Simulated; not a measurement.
Two inputs for ZrO2 with a Zr vacancy

Cell: a supercell of ZrO2 (baddeleyite type, P2_1/c) built from an entry of the Crystallography Open Database (COD; perhaps a calculated or model structure), with all atoms left at the host's positions.

```cif
data_structure
_symmetry_space_group_name_H-M 'P 1'
_symmetry_Int_Tables_number 1
_cell_length_a 9.5204
_cell_length_b 8.5545
_cell_length_c 9.5204
_cell_angle_alpha 110.777
_cell_angle_beta 113.754
_cell_angle_gamma 108.052
_cell_volume 563.04
loop_
_atom_site_label
_atom_site_type_symbol
_atom_site_fract_x
_atom_site_fract_y
_atom_site_fract_z
_atom_site_occupancy
Zr1 Zr 0.62435 0.74260 0.15795 1
Zr2 Zr 0.62435 0.24260 0.65795 1
Zr3 Zr 0.12435 0.74260 0.65795 1
Zr4 Zr 0.41535 0.50740 0.63175 1
Zr5 Zr 0.91535 0.00740 0.63175 1
Zr6 Zr 0.91535 0.50740 0.13175 1
Zr7 Zr 0.41535 0.00740 0.13175 1
Zr8 Zr 0.87565 0.75740 0.84205 1
Zr9 Zr 0.37565 0.25740 0.84205 1
Zr10 Zr 0.37565 0.75740 0.34205 1
Zr11 Zr 0.87565 0.25740 0.34205 1
Zr12 Zr 0.58465 0.49260 0.36825 1
Zr13 Zr 0.08465 0.99260 0.36825 1
Zr14 Zr 0.08465 0.49260 0.86825 1
Zr15 Zr 0.58465 0.99260 0.86825 1
O16 O 0.61755 0.46410 0.60245 1
O17 O 0.11755 0.96410 0.60245 1
O18 O 0.11755 0.46410 0.10245 1
O19 O 0.61755 0.96410 0.10245 1
O20 O 0.13835 0.28590 0.40345 1
O21 O 0.63835 0.78590 0.40345 1
O22 O 0.63835 0.28590 0.90345 1
O23 O 0.13835 0.78590 0.90345 1
O24 O 0.38245 0.53590 0.39755 1
O25 O 0.88245 0.03590 0.39755 1
O26 O 0.88245 0.53590 0.89755 1
O27 O 0.38245 0.03590 0.89755 1
O28 O 0.86165 0.71410 0.59655 1
O29 O 0.36165 0.21410 0.59655 1
O30 O 0.36165 0.71410 0.09655 1
O31 O 0.86165 0.21410 0.09655 1
O32 O 0.33890 0.20785 0.20045 1
O33 O 0.83890 0.70785 0.20045 1
O34 O 0.83890 0.20785 0.70045 1
O35 O 0.33890 0.70785 0.70045 1
O36 O 0.49260 0.54215 0.88105 1
O37 O 0.99260 0.04215 0.88105 1
O38 O 0.99260 0.54215 0.38105 1
O39 O 0.49260 0.04215 0.38105 1
O40 O 0.66110 0.79215 0.79955 1
O41 O 0.16110 0.29215 0.79955 1
O42 O 0.16110 0.79215 0.29955 1
O43 O 0.66110 0.29215 0.29955 1
O44 O 0.50740 0.45785 0.11895 1
O45 O 0.00740 0.95785 0.11895 1
O46 O 0.00740 0.45785 0.61895 1
O47 O 0.50740 0.95785 0.61895 1
```

Atoms are numbered from 1 in the order listed; like atoms form one site, named after its first atom.

Reference run. The numbers come from a DFT calculation (PBE, plane waves and PAW, scalar-relativistic, collinear spin, 420 eV cutoff, Γ-centred 3×3×3 k-points, Fermi–Dirac smearing 0.01 eV, cell charge -2). Start moments as typed (μB): 0 0 0 0 0 0 0 0 0 0 0 0 0 0 0 0 0 0.5 0 0.5 0 0 0 0 0 0 0 0 0 0 0.5 0.5 0 0 0 0 0.5 0 0 0 0 0 0 0 0.5 0 0 by atom.

(1) The input is changed as follows: `scf.occupations`: {method: fermi_dirac, width: 0.01} → {method: methfessel_paxton, width: 1.0}; `scf.max_iter`: not typed → 80. What happens to V_zz (10²¹ V/m²) and η?

Results:

(1) 

```tsv
site	atom	V_zz reference	η reference	V_zz changed	η changed
Zr1	1	5.12	0.25	5.30	0.20
Zr8	8	5.57	0.23	5.14	0.25
Zr13	13	5.25	0.30	5.06	0.12
O18	18	2.80	0.60	3.78	0.65
O21	21	1.14	0.75	1.13	0.22
O24	24	2.81	0.36	3.26	0.09
O26	26	1.06	0.35	0.92	0.96
O28	28	1.03	0.57	-1.33	0.95
O31	31	1.41	0.98	2.34	0.26
O32	32	4.15	0.32	-3.18	0.18
O34	34	-1.25	0.96	0.88	0.75
O37	37	6.78	0.29	-3.01	0.37
O39	39	1.08	0.59	0.87	0.44
O40	40	1.03	0.78	-0.92	0.62
O41	41	-1.35	0.92	1.00	0.62
O42	42	0.91	0.45	-0.80	0.27
O44	44	1.16	0.86	-1.13	0.79
O45	45	7.64	0.29	4.21	0.46
```

The largest change of V_zz along a kept axis is on O45, from 7.64 to 4.21. The whole tensor moves most on O37, by 5.87 along its most changed direction. In per cent, |V_zz| changes by -8 to +4 on Zr, -45 to +35 on O (all sites that start above 2, bar those whose gradient vanishes or changes sign or whose main axis turns by over 40°). Where |V_zz| stays above 0.1 and the axes keep their order, η moves most on O26, from 0.35 to 0.96. On O45, Zr13, O24, O39, Zr7 (not all in the table) V_xx and V_yy change places (or their axes turn by over 50°), so the two values of η hide a larger change. On O37, O32, O31, O41, O34, O44, O40, O28 and 1 more site the largest principal value lies along another axis in the second run, so the two V_zz can't be compared directly. The table leaves out 29 of the 47 sites, with |V_zz| up to 5.76; their tensors move by 2.30 at most along any direction. The statements above cover all sites. The absolute magnetisation of the cell goes from 2.2 to 0.0 μB. SCF iterations: 20 and 28. New warnings: seeded moment not kept, stability check not made. The changed input holds a smearing of electronvolts, so its numbers aren't properties of the crystal.

On the reference run: The defect repeats with the cell of 47 atoms, so it feels its images: sites between two images don't show the values beside a lone defect, and zeros or small values of η there can come from the images' arrangement. O and Zr carry a gradient in the pure host already, so the values there aren't the defect's effect alone. A uniform background compensates the cell's charge. The defect cell has no gap above 0.1 eV on its mesh, so the values can hang on the smearing and the k-mesh. Without spin–orbit coupling (the program notes it for Zr) the gradients can shift by some per cent, and by up to a factor of two as the program warns. The neighbours have not yet relaxed around the defect (largest force 3.0 eV/Å), and relaxing can change the values around it severalfold.

Of two timed runs behind this (inputs of 47 atoms), the shorter took 4.1 min of wall time and the longer 5.8 min, on 4 threads of Intel Xeon at 2.6 GHz (Ice Lake). Launch command: `dft run input.yaml --threads 4 --pin off --max-ram 10240MiB --backend cpu --events-out ev --progress --plain --runs-dir out`. The machines were shared, so the times are rough. The program was a development build.
